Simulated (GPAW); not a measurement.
# CrSe2 in GPAW: single point with PBE

Aim: the single point of CrSe2 with PBE.

Program: GPAW 26.7.0. These are calculated values, not measurements. Logs are shortened: lines on timing, memory, paths and dates and some standing lists are left out, and cuts for length are marked. The log counts tension as positive stress, the text compression.

### Step 1. The cell of the first run

The cell holds a slab with vacuum, 3 atoms: a = 3.459 Å, b = 3.459 Å, c = 11.776 Å, α = 94.02°, β = 94.02°, γ = 59.97°.

### Step 2. Single point, PBE, collinear spin, ferromagnetic start (atoms moved at random, drawn with an rms of 0.05 Å)

run.py

```python
from ase.dft.bandgap import bandgap
from ase.io import read, write
from ase.units import GPa
from gpaw import GPAW, PW

atoms = read('POSCAR')
atoms.set_initial_magnetic_moments([0.0, 0.0, 3.0])

calc = GPAW(mode=PW(600),
            xc='PBE',
            kpts={'size': (9, 9, 3), 'gamma': True},
            occupations={'name': 'fermi-dirac', 'width': 0.05},
            nbands=20,
            convergence={'density': 1e-05, 'energy': 1e-05},
            maxiter=150,
            txt='gpaw.txt')
atoms.calc = calc
energy = atoms.get_potential_energy()
forces = atoms.get_forces()
stress = atoms.get_stress()
calc.write('gs.gpw')
write('result.traj', atoms)
print(f'Energy: {energy:.6f} eV')
print('Forces (eV/A):')
print(forces.round(4))
print('Stress (GPa):', (stress / GPa).round(3))
print('Moments:', calc.get_magnetic_moments().round(3))
print('Fermi level:', round(calc.get_fermi_level(), 4), 'eV')
print(f'Gap: {bandgap(calc)[0]:.4f} eV, direct: {bandgap(calc, direct=True)[0]:.4f} eV')
```

POSCAR

```
CrSe2
1.0
    2.9961682516     -1.7288869900      0.0000000000
    2.9961682516      1.7288869900      0.0000000000
   -0.9536958509      0.0000000000     11.7376397644
Se Cr
2 1
Direct
    0.3054070000      0.3203900000      0.8717590000
    0.6808470000      0.6966870000      0.1244760000
    0.0059900000     -0.0009400000      0.0002620000
```

Potentials or basis: GPAW PAW data sets (gpaw-data 1.2.1), pw.

The run is started by

```bash
$ OMP_NUM_THREADS=1 python run.py
```

gpaw.txt:

```text
__  _  _
 | _ |_)|_||  |
 |__||  | ||/\| - 26.7.0

Input parameters:
  mode=PW(ecut=600.0),
  convergence={'density': 1e-05, 'energy': 1e-05},
  kpts=MonkhorstPack(size=(9, 9, 3), gamma=True),
  maxiter=150,
  nbands=20,
  occupations=Occupations(name='fermi-dirac', width=0.05),
  xc=XC(name='PBE')

Diagonalizing LCAO Hamiltonian
Converting LCAO to pw mode

          Se

                 Se

       Cr

Atoms  # Å, Bohr magnetons
|   | symbol |        x |         y |         z |    initial magnetic moments |
|---|--------|----------|-----------|-----------|-----------------------------|
| 0 |     Se | 1.043600 |  0.025904 | 10.232393 | ( 0.0000,  0.0000,  0.0000) |
| 1 |     Se | 4.008611 |  0.027386 |  1.461054 | ( 0.0000,  0.0000,  0.0000) |
| 2 |     Cr | 0.014881 | -0.011981 |  0.003075 | ( 0.0000,  0.0000,  3.0000) |

Unit cell  # Å
| periodic |         x |         y |         z |   lengths |    angles |
|----------|-----------|-----------|-----------|-----------|-----------|
|      yes |  2.996168 | -1.728887 |  0.000000 |  3.459201 | 94.022259 |
|      yes |  2.996168 |  1.728887 |  0.000000 |  3.459201 | 94.022259 |
|      yes | -0.953696 |  0.000000 | 11.737640 | 11.776320 | 59.972701 |

Number of symmetries: 1
Symmetry operations  # r_c * U_cc + t_c -> r_c
|   | kind |            matrix            |
|---|------|------------------------------|
| 0 |  E   |  1, 0, 0,  0, 1, 0,  0, 0, 1 |

BZ-sampling:
  Number of BZ points: 243
  Number of IBZ points: 122

  Monkhorst-Pack size: [9, 9, 3]
  Monkhorst-Pack shift: [0, 0, 0]

K-points  # in reciprocal-cell coordinates
|     |                                coordinates |     weight |
|-----|--------------------------------------------|------------|
|   0 | (  0.00000000,   0.00000000,   0.00000000) | 0.00411523 |
|   1 | (  0.00000000,   0.00000000,   0.33333333) | 0.00823045 |
|   2 | (  0.00000000,   0.11111111,  -0.33333333) | 0.00823045 |
|   3 | (  0.00000000,   0.11111111,   0.00000000) | 0.00823045 |
|   4 | (  0.00000000,   0.11111111,   0.33333333) | 0.00823045 |
|   5 | (  0.00000000,   0.22222222,  -0.33333333) | 0.00823045 |
|   6 | (  0.00000000,   0.22222222,   0.00000000) | 0.00823045 |
|   7 | (  0.00000000,   0.22222222,   0.33333333) | 0.00823045 |
|   8 | (  0.00000000,   0.33333333,  -0.33333333) | 0.00823045 |
|   9 | (  0.00000000,   0.33333333,   0.00000000) | 0.00823045 |
| ... |                                            |            |
| 121 | (  0.44444444,   0.44444444,   0.33333333) | 0.00823045 |

Plane wave coefficients: 4086
Cutoff: 600.0 eV

Spin-components: 2 (collinear spins)
Bands:           20
Projectors:      16
Spin-degeneracy: 1
Datatype:        complex128

Parallelization:
  kpt:    1
  domain: 1
  band:   1

Density:
  Valence electrons: 18.0
  Components: 2
  Grid points: [20 20 70]
  Charge: 0.0  # |e|

Potential:
  Grid points: [20 20 70]

species:
  Se:
    name:    Selenium
    Z:       34.0
    valence: 6
    core:    28
    charge:  0.0  # [|e|]
    compensation charges:
      type: gauss
      rc: 0.27  # [Å]
      lmax: 2
    cutoffs:
      filter: 1.77  # [Å]
      core: 2.67  # [Å]
    projectors
    | kind |    occ | energy [eV] | rcut [Å] |
    |------|--------|-------------|----------|
    |   4s |  2.000 |     -17.277 |    0.847 |
    |   4p |  4.000 |      -6.512 |    1.005 |
    |    s |        |       9.935 |    0.847 |
    |    p |        |      20.699 |    1.005 |
    |    d |        |       0.000 |    0.847 |

    Using partial waves for Se as LCAO basis

  Cr:
    name:    Chromium
    Z:       24.0
    valence: 6
    core:    18
    charge:  0.0  # [|e|]
    compensation charges:
      type: gauss
      rc: 0.35  # [Å]
      lmax: 2
    cutoffs:
      filter: 2.14  # [Å]
      core: 3.04  # [Å]
    projectors
    | kind |    occ | energy [eV] | rcut [Å] |
    |------|--------|-------------|----------|
    |   4s |  1.000 |      -4.007 |    1.164 |
    |   4p |  0.000 |      -0.989 |    1.217 |
    |   3d |  5.000 |      -2.913 |    1.111 |
    |    s |        |      23.205 |    1.164 |
    |    p |        |      26.223 |    1.217 |
    |    d |        |      24.299 |    1.111 |

    Using partial waves for Cr as LCAO basis

Reference energy: -160789.441711  # eV

eigensolver:
  PPCG
  Converge bands: occupied
  niter=2

density mixing:
  MSR1-Mixer
  Pratt-step length: 0.05
  Maximum mixing coefficient: 0.75
  Old densities: 10
  SVD Regularization: 0.005
  Good broyden scale: 1.0
  Trust region scale: 1.0
  Backstep threshold: 4.0
  History deletion threshold: 6.0
  Fourier metric: weight=20.0, sigma=0.015

occupation numbers:
  Fermi-Dirac:
    width: 0.0500  # eV

poisson solver:
  ecut: 4800.0  # eV

xc functional:
  name: PBE with 2 nearest neighbor stencil

convergence criteria:
- Maximum integral of absolute [dens]ity change: 1e-05 electrons / valence electron
- Maximum [total energy] change in last 3 cyles: 1e-05 eV / valence electron
- Maximum integral of absolute [eigenst]ate change: 4e-08 eV^2 / valence electron
maximum number of iterations: 150

SCF iterations
|iter     | |      energy | eigst |  dens |  magmom |
|---------|-|-------------|-------|-------|---------|
|iter:   1| |  -18.590686 | -0.01 |       |  +2.9840|
|iter:   2| |  -17.676657 | -1.54 | -0.64 |  +2.9557|
|iter:   3| |  -17.561118 | -2.41 | -0.83 |  +2.8793|
|iter:   4| |  -17.609891 | -2.45 | -0.95 |  +2.6998|
|iter:   5| |  -17.678022 | -2.55 | -1.05 |  +2.4692|
|iter:   6| |  -17.732637 | -2.66 | -1.28 |  +2.2521|
|iter:   7| |  -17.742568 | -3.17 | -1.65 |  +2.1605|
|iter:   8| |  -17.744966 | -3.50 | -2.09 |  +2.1843|
|iter:   9| |  -17.742195 | -3.68 | -2.17 |  +2.1912|
|iter:  10| |  -17.742325 | -5.07 | -2.64 |  +2.1924|
|iter:  11| |  -17.742375 | -5.86 | -3.13 |  +2.1939|
|iter:  12| |  -17.742379c| -6.74 | -3.63 |  +2.1941|
|iter:  13| |  -17.742379c| -7.34 | -4.07 |  +2.1939|
|iter:  14| |  -17.742379c| -7.65c| -4.59 |  +2.1939|
|iter:  15| |  -17.742379c| -7.95c| -5.11c|  +2.1938|

Converged in 15 steps
Energy contributions relative to reference atoms: (reference = -160789.441711)

Energy contributions:
  Kinetic:           3.169539
  Coulomb:          -8.358534
  Zero:              0.132472
  External:          0.000000
  Xc:              -12.676448
  Entropy:          -0.018817
  Spinorbit:         0.000000
  ----------------------------
  Free energy:     -17.751788
  Extrapolated:    -17.742379

dipole moment: (2.482804, 8.556610, -28.641904)  # |e|*Ang

Total magnetic moment: (0.000000, 0.000000, 2.193843)

Local magnetic moments
|        x |        y |         z |
|----------|----------|-----------|
| 0.000000 | 0.000000 | -0.137288 |  # Se   0
| 0.000000 | 0.000000 | -0.129080 |  # Se   1
| 0.000000 | 0.000000 |  2.412154 |  # Cr   2

Fermi level: 0.349
Eigenvalues  # (at kpt = [0.000, 0.000, 0.000])
| band index |      eig [eV] | occ [0-1] |      eig [eV] | occ [0-1] |
|------------|---------------|-----------|---------------|-----------|
|          0 |       -13.394 |     1.000 |       -13.510 |     1.000 |
|          1 |       -12.281 |     1.000 |       -12.485 |     1.000 |
|          2 |        -4.299 |     1.000 |        -3.979 |     1.000 |
|          3 |        -2.283 |     1.000 |        -1.465 |     1.000 |
|          4 |        -2.275 |     1.000 |        -1.452 |     1.000 |
|          5 |        -0.832 |     1.000 |        -0.841 |     1.000 |
|          6 |        -0.819 |     1.000 |         1.047 |     0.000 |
|          7 |        -0.719 |     1.000 |         1.063 |     0.000 |
|          8 |        -0.331 |     1.000 |         1.635 |     0.000 |
|          9 |         1.322 |     0.000 |         1.643 |     0.000 |
|         10 |         1.345 |     0.000 |         1.986 |     0.000 |
|         11 |         3.358 |     0.000 |         4.057 |     0.000 |
|         12 |         3.385 |     0.000 |         4.081 |     0.000 |
|         13 |         4.892 |     0.000 |         4.981 |     0.000 |
|         14 |         6.620 |     0.000 |         6.602 |     0.000 |
|        ... |               |           |               |           |
|         19 |         9.965 |     0.000 |        10.220 |     0.000 |

No gap
No difference between direct/indirect transitions

Forces  # eV/Ang
|        x |        y |        z |
|----------|----------|----------|
|  0.04838 | -0.06960 | -0.01996 |  # Se   0
| -0.01239 | -0.10800 |  0.24726 |  # Se   1
| -0.03598 |  0.17758 | -0.22732 |  # Cr   2

Stress tensor  # eV/Ang^3
|         x |         y |         z |
|-----------|-----------|-----------|
| -0.000412 |  0.000287 |  0.000717 |
|  0.000287 | -0.000092 |  0.000432 |
|  0.000717 |  0.000432 | -0.002773 |

# Writing to gs.gpw (mode='')
```

Run time: 6.8 min. Hardware: 1 thread of Arm Neoverse V1, shared host; peak memory 0.64 GiB.

Results:

```
Free energy            : -17.7518 eV
Largest force          : 0.291 eV/Å
Band gap on the k mesh : none (metal or under the smearing width)
Net moment             : 2.19 μB per cell
Site moments           : Se -0.14, -0.13; Cr +2.41 μB
```

Forces on the atoms (eV/Å):
```
Se   0.048 -0.070 -0.020
Se  -0.012 -0.108  0.247
Cr  -0.036  0.178 -0.227
```

Levels at points of the mesh, in eV from the Fermi level:
Spin up:
```csv
k point,band 7,band 8,band 9,band 10,band 11,band 12,band 13,band 14
"(0.00, 0.00, 0.00)",-1.17,-1.07,-0.68,0.97,1.00,3.01,3.04,4.54
```
Spin down:
| k point | band 6 | band 7 | band 8 | band 9 | band 10 | band 11 |
| --- | --- | --- | --- | --- | --- | --- |
| (0.00, 0.00, 0.00) | -1.19 | 0.70 | 0.71 | 1.29 | 1.29 | 1.64 |

Caveat: only a ferromagnetic start was run, and an antiferromagnetic order may lie lower in energy.
